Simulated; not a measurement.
# TaRu: how the settings move a single-point run

Question: which choices in the input matter for TaRu?

Computed with an electronic-structure code (reference: DFT, PBE, PAW with the program's default frozen-core files, scalar-relativistic, unless a step's input says otherwise).

## (1) The system as given

It takes space group P4/mmm (No. 123, tetragonal). The conventional cell has a = 3.033 Å, b = 3.033 Å, c = 3.366 Å, α = 90.00°, β = 90.00°, γ = 90.00°. Ta (site symmetry 4/mmm) is surrounded by 8 Ru at 2.73 Å and 4 Ta at 3.03 Å. Ru (site symmetry 4/mmm) is surrounded by 8 Ta at 2.73 Å and 4 Ru at 3.03 Å.

Coordinates:

```xyz
2
Lattice="3.0325 0.0000 0.0000 0.0000 3.0325 0.0000 0.0000 0.0000 3.3663" Properties=species:S:1:pos:R:3 pbc="T T T"
Ta    1.5163    1.5163    1.6831
Ru    0.0000    0.0000    0.0000
```

## (2) The reference run

Input file input.yaml:

```yaml
crystal:
  lattice:
    - [3.0325094497, 0.0, 0.0]
    - [0.0, 3.0325094497, 0.0]
    - [0.0, 0.0, 3.3662543482]
  atoms:
    - { symbol: Ta, position: [0.5, 0.5, 0.5] }
    - { symbol: Ru, position: [0.0, 0.0, 0.0] }
kpoints:
  mp_grid: { grid: [11, 11, 10] }
scf:
  occupations: { method: fermi_dirac, width: 0.05 }
hamiltonian:
  xc: pbe
  pseudopotentials: { kind: paw }
output:
  forces: true
  stress: true
  eigenvalues: true
  efg: { contact_densities: true }
  write_density: true
  write_potential: true
  elf: true
  volumetric_format: npy
```

Command:

```sh
> dft run input.yaml --threads 1 --pin off --max-ram 2048MiB --backend cpu --events-out ev --progress --plain --runs-dir out
```

## (3) Variant: hubbard.sites [{species: Ru, l: d, u_eff: 4.0}], hubbard.double_counting fll

Edit input.yaml of step 2 so:

```diff
@@ -15,2 +15,3 @@
   pseudopotentials: { kind: paw }
+  hubbard: { sites: [{ species: Ru, l: d, u_eff: 4.0 }], double_counting: fll }
 output:
@@ -20,5 +21 @@
   efg: { contact_densities: true }
-  write_density: true
-  write_potential: true
-  elf: true
-  volumetric_format: npy
```

Q: Predict the outcome of this session. Wanted: for each run, ending; energy change; pressure; gap; force.

**Answer**, as computed:

```csv
run,ending,energy change,pressure (GPa),gap (eV),force (eV/Å),cycles,time
reference,converged,0,9.0,0.00,0.00,6,7.3 s
"1: hubbard.sites [{species: Ru, l: d, u_eff: 4.0}], hubbard.double_counting fll",converged,+1.86 eV/atom (U changed: no physical gain or loss),9.0,0.00,0.00,10,11 s
```

Times don't compare one to one where runs were asked for different outputs or read a saved state (see the inputs); cycles may leave out searches for a lower state.

Residual by cycle in the longest SCF loop of each run; runs are numbered as in the table. The quantity is the density residual dr2, in eV.

```csv
cycle,reference,run 1
1,0.00662,18
2,0.00481,1.78
3,1.0e-4,0.104
4,3.6e-5,0.0082
5,1.2e-7,0.00136
6,1.0e-8,0.0013
7,-,1.9e-5
8,-,8.9e-7
9,-,7.8e-7
10,-,8.6e-9
```

Changing the Hubbard U moves the energy by +1.86 eV/atom. The U term adds an energy of its own, so the shift says nothing about which run is better. A changed U is a change of model: its shifts are not errors of convergence.

Of two timed runs behind this (inputs of 2 atoms), the shorter took 7.3 s of wall time and the longer 11 s, on one thread of Arm Neoverse V1. The hosts were shared, so the times are rough. The program was a development build.
